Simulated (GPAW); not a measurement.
# SiC (Moissanite) (P6_3mc) in GPAW: notebook

One crystal, SiC (Moissanite), is run at these levels: PBE; tasks: dielectric tensor, equation of state.

All numbers are computed with GPAW 26.7.0; they aren't measurements. Logs are shortened: lines on timing, memory, paths and dates and some standing lists are left out, and cuts for length are marked. The log counts tension as positive stress, the text compression.

### 1 The structure

Symmetry: P6_3mc, No. 186, hexagonal system. The conventional cell has a = 3.076 Å, b = 3.076 Å, c = 5.048 Å, α = 90.00°, β = 90.00°, γ = 120.00°. Si (site symmetry 3m) is surrounded by 4 C at 1.87 to 1.94 Å. Around C (site symmetry 3m) lie 4 Si at 1.87 to 1.94 Å.

### 2 Dielectric tensor, PBE

File run.py:

```python
import numpy as np
from ase import Atoms
from ase.dft.bandgap import bandgap
from ase.io import write
from gpaw import GPAW, PW
from gpaw.response.df import DielectricFunction

atoms = Atoms(['Si', 'Si', 'C', 'C'],
              cell=[[3.076, 0.0, 0.0],
                    [-1.538, 2.663894142, 0.0],
                    [0.0, 0.0, 5.048]],
              scaled_positions=[[0.6666666667, 0.3333333333, 0.5],
                                [0.3333333333, 0.6666666667, 0.0],
                                [0.6666666667, 0.3333333333, 0.885],
                                [0.3333333333, 0.6666666667, 0.385]],
              pbc=True)

calc = GPAW(mode=PW(600),
            xc='PBE',
            kpts={'size': (8, 8, 4), 'gamma': True},
            occupations={'name': 'fermi-dirac', 'width': 0.001},
            nbands=18,
            convergence={'density': 1e-06},
            maxiter=150,
            txt='gpaw.txt')
atoms.calc = calc
energy = atoms.get_potential_energy()
calc.write('gs.gpw')
write('result.traj', atoms)
print(f'Energy: {energy:.6f} eV')
print('Fermi level:', round(calc.get_fermi_level(), 4), 'eV')
print(f'Gap: {bandgap(calc)[0]:.4f} eV, direct: {bandgap(calc, direct=True)[0]:.4f} eV')

for size in [(14, 14, 7), (19, 19, 10)]:
    name = 'x'.join(str(n) for n in size)
    dense = calc.fixed_density(kpts={'size': size, 'gamma': True},
                               nbands=54, convergence={'bands': 48, 'eigenstates': 1e-7},
                               update_fermi_level=True, txt=f'dense-{name}.txt')
    dense.write(f'{name}.gpw', mode='all')
    df = DielectricFunction(f'{name}.gpw', frequencies=np.array([0.0]), hilbert=False, eta=0.001,
                            ecut=80, nbands=48, intraband=False, txt=f'df-{name}.txt')
    for xc in ['RPA', 'LR0.3', 'LR0.2']:
        for direction in ['x', 'y', 'z', [0, 1, 1], [1, 0, 1], [1, 1, 0]]:
            e0, e = df.get_macroscopic_dielectric_constant(xc=xc, direction=direction)
            print(f'{name} {xc} {direction}: {e0:.4f} without, {e:.4f} with local fields')
```

Potentials or basis: GPAW PAW data sets (gpaw-data 1.2.1), pw.

Launch:

```sh
> OMP_NUM_THREADS=1 python run.py
```

gpaw.txt:

```text
__  _  _
 | _ |_)|_||  |
 |__||  | ||/\| - 26.7.0

Input parameters:
  mode=PW(ecut=600.0),
  convergence={'density': 1e-06},
  kpts=MonkhorstPack(size=(8, 8, 4), gamma=True),
  maxiter=150,
  nbands=18,
  occupations=Occupations(name='fermi-dirac', width=0.001),
  xc=XC(name='PBE')

Diagonalizing LCAO Hamiltonian
Converting LCAO to pw mode

           C

           Si
        C

        Si

Atoms  # Å, Bohr magnetons
|   | symbol |         x |        y |        z |    initial magnetic moments |
|---|--------|-----------|----------|----------|-----------------------------|
| 0 |     Si |  1.538000 | 0.887965 | 2.524000 | ( 0.0000,  0.0000,  0.0000) |
| 1 |     Si | -0.000000 | 1.775929 | 0.000000 | ( 0.0000,  0.0000,  0.0000) |
| 2 |      C |  1.538000 | 0.887965 | 4.467480 | ( 0.0000,  0.0000,  0.0000) |
| 3 |      C | -0.000000 | 1.775929 | 1.943480 | ( 0.0000,  0.0000,  0.0000) |

Unit cell  # Å
| periodic |         x |        y |        z |  lengths |     angles |
|----------|-----------|----------|----------|----------|------------|
|      yes |  3.076000 | 0.000000 | 0.000000 | 3.076000 |  90.000000 |
|      yes | -1.538000 | 2.663894 | 0.000000 | 3.076000 |  90.000000 |
|      yes |  0.000000 | 0.000000 | 5.048000 | 5.048000 | 120.000000 |

Number of symmetries: 6
Symmetry operations  # r_c * U_cc + t_c -> r_c
|   | kind |            matrix            |
|---|------|------------------------------|
| 0 |  σ   |  1, 1, 0,  0,-1, 0,  0, 0, 1 |
| 1 |  E   |  1, 0, 0,  0, 1, 0,  0, 0, 1 |
| 2 |  C3  |  0, 1, 0, -1,-1, 0,  0, 0, 1 |
| 3 |  σ   |  0,-1, 0, -1, 0, 0,  0, 0, 1 |
| 4 |  σ   | -1, 0, 0,  1, 1, 0,  0, 0, 1 |
| 5 |  C3  | -1,-1, 0,  1, 0, 0,  0, 0, 1 |

BZ-sampling:
  Number of BZ points: 256
  Number of IBZ points: 35

  Monkhorst-Pack size: [8, 8, 4]
  Monkhorst-Pack shift: [0.0625, 0.0625, 0.125]

K-points  # in reciprocal-cell coordinates
|     |                                coordinates |     weight |
|-----|--------------------------------------------|------------|
|   0 | (  0.00000000,   0.00000000,   0.00000000) | 0.00390625 |
|   1 | (  0.00000000,   0.00000000,   0.25000000) | 0.00781250 |
|   2 | (  0.00000000,   0.00000000,   0.50000000) | 0.00390625 |
|   3 | (  0.12500000,   0.00000000,  -0.25000000) | 0.02343750 |
|   4 | (  0.12500000,   0.00000000,   0.00000000) | 0.02343750 |
|   5 | (  0.12500000,   0.00000000,   0.25000000) | 0.02343750 |
|   6 | (  0.12500000,   0.00000000,   0.50000000) | 0.02343750 |
|   7 | (  0.25000000,  -0.12500000,   0.00000000) | 0.02343750 |
|   8 | (  0.25000000,  -0.12500000,   0.25000000) | 0.04687500 |
|   9 | (  0.25000000,  -0.12500000,   0.50000000) | 0.02343750 |
| ... |                                            |            |
|  34 | (  0.50000000,   0.50000000,   0.50000000) | 0.01171875 |

Plane wave coefficients: 1392
Cutoff: 600.0 eV

Spin-components: 1 (collinear spins)
Bands:           18
Projectors:      20
Spin-degeneracy: 2
Datatype:        complex128

Parallelization:
  kpt:    1
  domain: 1
  band:   1

Density:
  Valence electrons: 16.0
  Components: 1
  Grid points: [18 18 30]
  Charge: 0.0  # |e|

Potential:
  Grid points: [18 18 30]

species:
  Si:
    name:    Silicon
    Z:       14.0
    valence: 4
    core:    10
    charge:  0.0  # [|e|]
    compensation charges:
      type: gauss
      rc: 0.33  # [Å]
      lmax: 2
    cutoffs:
      filter: 1.86  # [Å]
      core: 2.06  # [Å]
    projectors
    | kind |    occ | energy [eV] | rcut [Å] |
    |------|--------|-------------|----------|
    |   3s |  2.000 |     -10.812 |    1.058 |
    |   3p |  2.000 |      -4.081 |    1.058 |
    |    s |        |      16.399 |    1.058 |
    |    p |        |      23.130 |    1.058 |
    |    d |        |       0.000 |    1.058 |

    Using partial waves for Si as LCAO basis

  C:
    name:    Carbon
    Z:       6.0
    valence: 4
    core:    2
    charge:  0.0  # [|e|]
    compensation charges:
      type: gauss
      rc: 0.20  # [Å]
      lmax: 2
    cutoffs:
      filter: 1.14  # [Å]
      core: 1.14  # [Å]
    projectors
    | kind |    occ | energy [eV] | rcut [Å] |
    |------|--------|-------------|----------|
    |   2s |  2.000 |     -13.751 |    0.635 |
    |   2p |  2.000 |      -5.284 |    0.635 |
    |    s |        |      13.461 |    0.635 |
    |    p |        |      21.927 |    0.635 |
    |    d |        |       0.000 |    0.635 |

    Using partial waves for C as LCAO basis

Reference energy: -17827.944731  # eV

eigensolver:
  PPCG
  Converge bands: occupied
  niter=2

density mixing:
  MSR1-Mixer
  Pratt-step length: 0.05
  Maximum mixing coefficient: 0.75
  Old densities: 10
  SVD Regularization: 0.005
  Good broyden scale: 1.0
  Trust region scale: 1.0
  Backstep threshold: 4.0
  History deletion threshold: 6.0
  Fourier metric: weight=20.0, sigma=0.015

occupation numbers:
  Fermi-Dirac:
    width: 0.0010  # eV

poisson solver:
  ecut: 4800.0  # eV

xc functional:
  name: PBE with 2 nearest neighbor stencil

convergence criteria:
- Maximum integral of absolute [dens]ity change: 1e-06 electrons / valence electron
- Maximum [total energy] change in last 3 cyles: 0.0005 eV / valence electron
- Maximum integral of absolute [eigenst]ate change: 4e-08 eV^2 / valence electron
maximum number of iterations: 150

SCF iterations
|iter     | |      energy | eigst |  dens |
|---------|-|-------------|-------|-------|
|iter:   1| |  -33.153988 | -0.14 |       |
|iter:   2| |  -32.400482 | -2.23 | -0.56 |
|iter:   3| |  -29.874549 | -0.87 | -0.61 |
|iter:   4| |  -29.885351 | -2.81 | -1.31 |
|iter:   5| |  -29.891887 | -3.45 | -1.68 |
|iter:   6| |  -29.892018c| -5.36 | -2.67 |
|iter:   7| |  -29.892027c| -6.60 | -3.28 |
|iter:   8| |  -29.892027c| -7.90c| -4.09 |
|iter:   9| |  -29.892027c| -7.67c| -4.40 |
|iter:  10| |  -29.892027c| -8.70c| -5.24 |
|iter:  11| |  -29.892027c| -9.76c| -5.85 |
|iter:  12| |  -29.892027c|-10.62c| -6.24c|

Converged in 12 steps
Energy contributions relative to reference atoms: (reference = -17827.944731)

Energy contributions:
  Kinetic:          32.733577
  Coulomb:         -27.426420
  Zero:             -0.036152
  External:          0.000000
  Xc:              -35.163032
  Entropy:          -0.000000
  Spinorbit:         0.000000
  ----------------------------
  Free energy:     -29.892027
  Extrapolated:    -29.892027

dipole moment: (-0.000001, -0.000002, -8.924714)  # |e|*Ang

Fermi level: 10.142
Eigenvalues  # (at kpt = [0.000, 0.000, 0.000])
| band index |      eig [eV] | occ [0-2] |
|------------|---------------|-----------|
|          0 |        -7.183 |     2.000 |
|          1 |        -3.678 |     2.000 |
|          2 |        -0.152 |     2.000 |
|          3 |         6.992 |     2.000 |
|          4 |         6.992 |     2.000 |
|          5 |         8.277 |     2.000 |
[... 8 lines left out ...]
|         14 |        17.246 |     0.000 |
|         15 |        19.921 |     0.000 |
|        ... |               |           |
|         17 |        19.926 |     0.000 |

Gap: 2.571 eV
Transition (v -> c):
  (s=0, k=0, n=7, [0.00, 0.00, 0.00]) -> (s=0, k=22, n=8, [0.38, 0.38, 0.00])
Direct/indirect transitions are different
Direct gap: 4.070 eV
Transition at: (s=0, k=32, n=7, [0.50, 0.50, 0.00])
# Writing to gs.gpw (mode='')
```

Wall time 5.8 min (1 thread of AMD EPYC 9R45 (Zen 5), shared host); peak memory 1.1 GiB.

What came out:

```yaml
Free_energy: -29.8920 eV
Band_gap_on_the_k_mesh: 2.57 eV, indirect (least direct gap 4.07 eV)
Electronic_dielectric_tensor_diagonal: 6.54, 6.54, 7.04
```

Electronic dielectric tensor:
```
6.54 0.00 0.00
0.00 6.54 0.00
0.00 0.00 7.04
```

Caveat: the long-wavelength limit can be off by a per cent or two; an odd mesh through Γ misses points on the zone boundary, where band edges often lie.

### 3 Equation of state, PBE

File run.py:

```python
from ase.eos import EquationOfState
from ase.io import Trajectory, read
from ase.units import GPa
from gpaw import GPAW

atoms = read('SiC.cif')

traj = Trajectory('eos.traj', 'w')
volumes, energies = [], []
for x in [0.94, 0.96, 0.98, 1.0, 1.02, 1.04, 1.06]:
    a = atoms.copy()
    a.set_cell(atoms.cell * x**(1 / 3), scale_atoms=True)
    calc = GPAW(mode='lcao',
                h=0.18,
                basis='sz(dzp)',
                xc='PBE',
                kpts={'size': (7, 7, 4), 'gamma': True},
                occupations={'name': 'fermi-dirac', 'width': 0.05},
                convergence={'density': 1e-05, 'energy': 1e-05},
                maxiter=150,
                txt=f'eos-{x:.2f}.txt')
    a.calc = calc
    energies.append(a.get_potential_energy(force_consistent=True))
    volumes.append(a.get_volume())
    calc.write(f'eos-{x:.2f}.gpw')
    traj.write(a)
    print(f'{x:.2f} {volumes[-1]:10.4f} A^3 {energies[-1]:14.6f} eV', flush=True)

v0, e0, B = EquationOfState(volumes, energies, eos='birchmurnaghan').fit()
print(f'V0 = {v0:.4f} A^3, E0 = {e0:.6f} eV, B0 = {B / GPa:.2f} GPa')
```

File SiC.cif:

```cif
data_SiC
_cell_length_a 3.07600000
_cell_length_b 3.07600000
_cell_length_c 5.04800000
_cell_angle_alpha 90.00000000
_cell_angle_beta 90.00000000
_cell_angle_gamma 120.00000000
_space_group_name_H-M_alt 'P1'
_space_group_name_Hall 'P 1'
_space_group_IT_number 1
loop_
_space_group_symop_operation_xyz
'x,y,z'
loop_
_atom_site_label
_atom_site_type_symbol
_atom_site_symmetry_multiplicity
_atom_site_Wyckoff_symbol
_atom_site_fract_x
_atom_site_fract_y
_atom_site_fract_z
_atom_site_occupancy
Si1 Si 1 a 0.6666666667 0.3333333333 0.5000000000 1
Si2 Si 1 a 0.3333333333 0.6666666667 0.0000000000 1
C1 C 1 a 0.6666666667 0.3333333333 0.8850000000 1
C2 C 1 a 0.3333333333 0.6666666667 0.3850000000 1
```

Potentials or basis: GPAW PAW data sets (gpaw-data 1.2.1), lcao:sz(dzp).

Launch:

```sh
> OMP_NUM_THREADS=1 python run.py
```

Run time: 4 min. Hardware: 1 thread of Intel Xeon Platinum 8175M at 2.50GHz (Skylake/Cascade Lake), shared host; peak memory 0.19 GiB.

The run converged, but some of its settings lie outside the range that counts as converged, so its numbers aren't taken as properties of the crystal.

What came out:

```yaml
Equilibrium_volume: "11.31 Å³/atom (rough: see the caveat)"
Bulk_modulus_at_fixed_shape_and_positions: 188 GPa (rough)
```

Caveat: the minimum lies near or beyond the end of the volumes run; the cell was scaled at fixed shape and fractional positions, which overstates the stiffness of a crystal with free parameters, most of all of layers and chains; the basis of atomic orbitals isn't converged, which shifts pressures, moduli and gaps.
